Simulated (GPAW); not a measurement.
Runs of GPAW 26.7.0 on MgB2. Symmetry: P6/mmm, No. 191, hexagonal system. Conventional cell: a = 3.085 Å, b = 3.085 Å, c = 3.523 Å, α = 90.00°, β = 90.00°, γ = 120.00°. Around Mg (site symmetry 6/mmm) lie 12 B at 2.51 Å. B (site symmetry -6m2) is surrounded by 3 B at 1.78 Å. 

| task | level | potentials or basis | cell | k mesh | cutoff (eV) | optimizer | fmax | max steps | hybrids on these orbitals | eigensolver | mesh quality | gap on the mesh (eV) | pressure (GPa) | relaxed volume (Å³/atom) |
| --- | --- | --- | --- | --- | --- | --- | --- | --- | --- | --- | --- | --- | --- | --- |
| single point | PBE | GPAW PAW data sets (gpaw-data 1.2.1), pw | as given | 10 × 10 × 8 | 800 | - | - | - | - | - | not flagged | none | (a) | - |
| relaxation of cell and atoms | r2SCAN+D3(BJ) | GPAW PAW data sets (gpaw-data 1.2.1), pw | relaxed | 7 × 7 × 5 | 800 | BFGS | 0.05 eV/Å | 60 | - | - | not flagged | none | 0.0 | 9.40 |
| one-shot levels on a semilocal density | LDA | the program's PAW data sets (release 1.2.1) made for this functional, pw | as given | 6 × 6 × 5 | 600 | - | - | - | ["HSE06", "EXX", "PBE0"] | - | coarse | none | -7.5 | - |
| relaxation of cell and atoms | OLYP | PAW data sets generated in the run's folder for this functional, pw | relaxed | 7 × 7 × 5 | 800 | FIRE | 0.05 eV/Å | 100 | - | davidson | not flagged | none | -0.4 | 9.68 |
| single point | PBE | GPAW PAW data sets (gpaw-data 1.2.1), pw | atoms moved at random, drawn with an rms of 0.05 Å | 10 × 10 × 8 | 800 | - | - | - | - | - | not flagged | none | -0.9 | - |

Alike in all rows: no spin polarisation; smearing fermi-dirac 0.05 eV.

Fill in the values left out.

(a) -1.2.

Caveats: some runs use coarse meshes; the real-space grid changes only in steps as the cell moves (some runs); the PAW data sets were made with another functional, which shifts forces and pressure a little (some runs); pairwise dispersion overbinds metals, which lowers pressure and volume (some runs); the cutoff is short for stress and forces, so pressures can be off by a GPa or more (some runs); one-shot exact exchange on a metal's smeared states is rough (some runs).

A gap of «none» marks a metal or a gap under the smearing width.

Cost: 5 timed runs behind this (inputs of 3 atoms) took 13 s to 17 min of wall time each (median 75 s), on one thread of AMD EPYC 9R45 (Zen 5) or Intel Xeon Platinum 8259CL (Skylake/Cascade Lake). Of these: OLYP cell relaxation, 31 s; PBE single point (2 runs), 13 to 75 s each; r2SCAN+D3(BJ) cell relaxation, 2.3 min. The times give a sense of scale, and aren't a controlled comparison. The hosts were shared with other jobs.
